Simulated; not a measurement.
**LaMg3: levels along high-symmetry lines**

```yaml
crystal:
  lattice:
    - [0.00000, 3.74650, 3.74650]
    - [3.74650, 0.00000, 3.74650]
    - [3.74650, 3.74650, 0.00000]
  atoms:
    - { symbol: La, position: [0.00000, 0.00000, 0.00000] }
    - { symbol: Mg, position: [0.50000, 0.50000, 0.50000] }
    - { symbol: Mg, position: [0.25000, 0.25000, 0.25000] }
    - { symbol: Mg, position: [0.75000, 0.75000, 0.75000] }
```

Atoms are numbered in the order listed.

Conventional cell: a = 7.493 Å, b = 7.493 Å, c = 7.493 Å, α = 90.00°, β = 90.00°, γ = 90.00°. La (atom 1) is surrounded by 8 Mg at 3.24 Å. Around Mg (atom 2) lie 8 Mg at 3.24 Å. Mg (atom 3) is surrounded by 4 La at 3.24 Å and 4 Mg at 3.24 Å.

The cell is COD entry 1522791, as deposited and not checked against the literature; nothing was relaxed. It is an old determination, and later ones may differ.

No spin–orbit coupling, which matters for the heavy atoms here.

Theory: DFT, PBE, all-electron LAPW, scalar-relativistic.

Settings: a Γ-centred 9×9×9 k mesh, Fermi–Dirac smearing of 0.03 eV, basis error target 0.5 meV/atom, no spin polarisation.

Points in fractions of the reciprocal vectors of this cell: Γ (0, 0, 0), X (0.5, 0, 0.5), U (0.625, 0.25, 0.625), K (0.375, 0.375, 0.75), L (0.5, 0.5, 0.5), W (0.5, 0.25, 0.75). The path joins them by straight lines in the order Γ–X–U–K–Γ–L–W–X; legs that retrace an earlier one aren't tabulated. Energies are in eV from the Fermi level.

(1) Is there a gap?

(2) List the levels between -8 and 1 eV at the symmetry points.

## Answers

(1) none: with an odd electron count and no spin polarisation the bands can't all be full, a metal in this set-up (spin order or a larger cell could open a gap).

(2) 
Γ: -5.74, -0.81 (×3), 0.79 (×2), 0.86
X: -3.47, -2.70, -2.30, -0.27 (×2), 0.90
U: -3.19, -2.71, -2.63, -0.57, -0.50
K: -3.19, -2.71, -2.63, -0.57, -0.50
L: -3.77, -3.50, -0.96 (×2), 0.66
W: -3.06, -2.57 (×2), -1.64, 0.70 (×2)

Timing: the run behind this (4 atoms in its input) needed 43 s (wall time) on one thread (processor not recorded). The command was `dft run input.yaml --threads 1 --pin off --max-ram 3072MiB --backend cpu --events-out ev --progress --plain --runs-dir out`. The program was a development build.
